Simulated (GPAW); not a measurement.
CuO:

```
Cu O
1.0
     1.99097   -2.15355    0.00000
     1.99097    2.15355    0.00000
     0.00000    0.00000    5.15593
Cu O
2 2
Cartesian
  0.9955 -1.0768 0.0000
  0.9955 1.0768 2.5780
  1.9910 0.0000 1.2890
  1.9910 0.0000 3.8669
```

Measurements of this composition are mostly on another form, of space group No. 15.

- Program: GPAW 26.7.0
- Task: relaxation of cell and atoms
- Functional: revPBE
- Dispersion: D3
- Potentials or basis: the program's PAW data sets (release 1.2.1) made for this functional
- Cutoff: 800 eV
- Basis: pw
- k mesh: 6 × 6 × 3
- Occupations: fermi-dirac, width 0.05 eV
- Spin: no spin polarisation

At the start: pressure 3.9 GPa; volume 11.05 Å³/atom.

**Question.** Where does the relaxation end?

**Answer.** Over 23 steps the energy falls by 7.2 meV/atom and the volume is 11.20 Å³/atom (+1.3 %); space group Cccm (No. 66, to 0.05 Å).

The path:
```csv
step,energy change (eV),largest force (eV/Å),pressure (GPa),volume (Å³)
1,0.0000,0.0000,3.91,44.21
2,-0.0035,0.0000,3.53,44.30
3,-0.0095,0.0000,2.81,44.47
4,-0.0162,0.0000,1.84,44.71
5,-0.0219,0.0000,0.72,44.99
6,-0.0255,0.0000,-0.42,45.27
7,-0.0267,0.0000,-1.38,45.50
8,-0.0268,0.0001,-1.35,45.49
9,-0.0269,0.0001,-1.30,45.48
10,-0.0270,0.0000,-1.23,45.45
11,-0.0272,0.0000,-1.14,45.42
12,-0.0274,0.0000,-1.03,45.38
13,-0.0276,0.0000,-0.90,45.34
14,-0.0278,0.0000,-0.75,45.29
15,-0.0280,0.0000,-0.58,45.23
16,-0.0281,0.0000,-0.38,45.16
17,-0.0281,0.0000,-0.17,45.08
18,-0.0282,0.0000,0.06,45.00
19,-0.0282,0.0000,0.26,44.93
20,-0.0283,0.0000,0.41,44.86
21,-0.0284,0.0000,0.49,44.81
22,-0.0286,0.0000,0.47,44.79
23,-0.0289,0.0000,0.34,44.79
```

Final structure:
```
Cu O
1.0
     1.98979   -2.12597    0.00000
     1.98981    2.12598    0.00000
     0.00000    0.00000    5.29443
Cu O
2 2
Cartesian
  0.9949 -1.0630 0.0000
  0.9949 1.0630 2.6472
  1.9898 0.0000 1.3236
  1.9898 0.0000 3.9708
```

Caveat: the k mesh is coarse (spacing up to 0.41 Å⁻¹), so the values aren't converged; with this Cu data set, volumes or pressures lay over 1.5 % or 2 GPa off other programs in two to four cells of ten; the real-space grid changes only in steps as the cell moves; the run has no spin polarisation; pairwise dispersion overbinds metals, which lowers pressure and volume.

The revPBE+D3 cell relaxation behind this (4 atoms in its input) took 14 min (wall time) on one thread of Arm Neoverse V2. The host was shared with other jobs, which can slow a run.
